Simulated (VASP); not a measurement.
Runs of VASP 6.6.1 on AlAs. It takes space group F-43m (No. 216, cubic). Conventional cell: a = 5.661 Å, b = 5.661 Å, c = 5.661 Å, α = 90.00°, β = 90.00°, γ = 90.00°. Around As (site symmetry -43m) lie 4 Al at 2.45 Å. Al (site symmetry -43m) is surrounded by 4 As at 2.45 Å. 

| task | level | potentials or basis | spin | cell | k mesh | cutoff (eV) | smearing | grid for exact exchange (PRECFOCK) | exchange at q = 0 | mesh quality | gap on the mesh (eV) | pressure (GPa) |
| --- | --- | --- | --- | --- | --- | --- | --- | --- | --- | --- | --- | --- |
| relaxation of cell and atoms | RPBE+D3 | VASP PAW PBE potentials, release 64 (As, Al) | SOC, no magnetisation | relaxed | 6 × 6 × 6 | 600 | fermi-dirac 0.05 eV | - | - | not flagged | - | 0.0 |
| band structure | PBE0+TS | VASP PAW PBE potentials, release 64 (As, Al) | off | as given | 4 × 4 × 4 | 520 | gaussian 0.1 eV | Fast | truncated | coarse | 2.79 | (a) |
| optical spectrum | PBEsol0 | VASP PAW PBE potentials, release 64 (As, Al) | off | atoms moved at random, drawn with an rms of 0.15 Å | 4 × 4 × 4 | 500 | fermi-dirac 0.02 eV | Fast | default | coarse | 2.40 | 0.2 |
| dielectric tensor | r2SCANh+D4 | VASP PAW PBE potentials, release 54 (As, Al) | off | atoms moved at random, drawn with an rms of 0.02 Å | 4 × 4 × 4 | 500 | tetrahedron | Fast | default | coarse | 2.22 | - |

Question: Estimate the missing entries.

Answer: (a) -0.2.

Caveats: some runs use coarse meshes; the PAW data sets were made with another functional, which shifts forces and pressure a little; spectra need much finer meshes, so this one isn't converged (some runs); independent-particle spectra lack excitons (some runs).

A k mesh can miss the band edges, and rows without SOC leave out spin-orbit coupling on As.

Runs at the PBE level aren't shown here.

Timing: 4 timed runs behind this (inputs of 2 atoms) took 50 s to 9.7 min of wall time each, on one MPI rank of Intel Xeon 6975P-C (Granite Rapids). For example: RPBE+D3 cell relaxation with spin-orbit coupling, 50 s. Launch command of the longest: `mpirun -np 1 vasp_std > vasp.out`. The hosts were shared, so the times are rough.
